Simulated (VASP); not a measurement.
The system is LuSb.

```
CELL_PARAMETERS angstrom
0.00000 3.03933 3.03933
3.03933 0.00000 3.03933
3.03933 3.03933 0.00000
ATOMIC_POSITIONS crystal
Lu 0.00000 0.00000 0.00000
Sb 0.50000 0.50000 0.50000
```

The cell is a database's computed one.

Base run:

```yaml
Program: VASP 6.6.1
Functional: PBE
Potentials_or_basis: VASP PAW PBE potentials, release 64 (Lu, Sb)
Cutoff: 520 eV
k_mesh: 5 × 5 × 5
Occupations: fermi-dirac, width 0.05 eV
Spin: no spin polarisation
```

Its results: band gap on the k mesh none (metal or under the smearing width); pressure 0.7 GPa.

Question: The run is repeated on the same cell with these changes: k mesh from 5 × 5 × 5 to 2 × 2 × 2. What comes out?

Answer: Band gap on the k mesh none (metal or under the smearing width); pressure -0.7 GPa.

Caveats: some runs use coarse meshes.

Timing: of two timed runs behind this (PBE single point; inputs of 2 atoms), the shorter needed 12 s of wall time and the longer 25 s, on one MPI rank of Intel Xeon Platinum 8259CL (Skylake/Cascade Lake). The hosts were shared with other jobs.
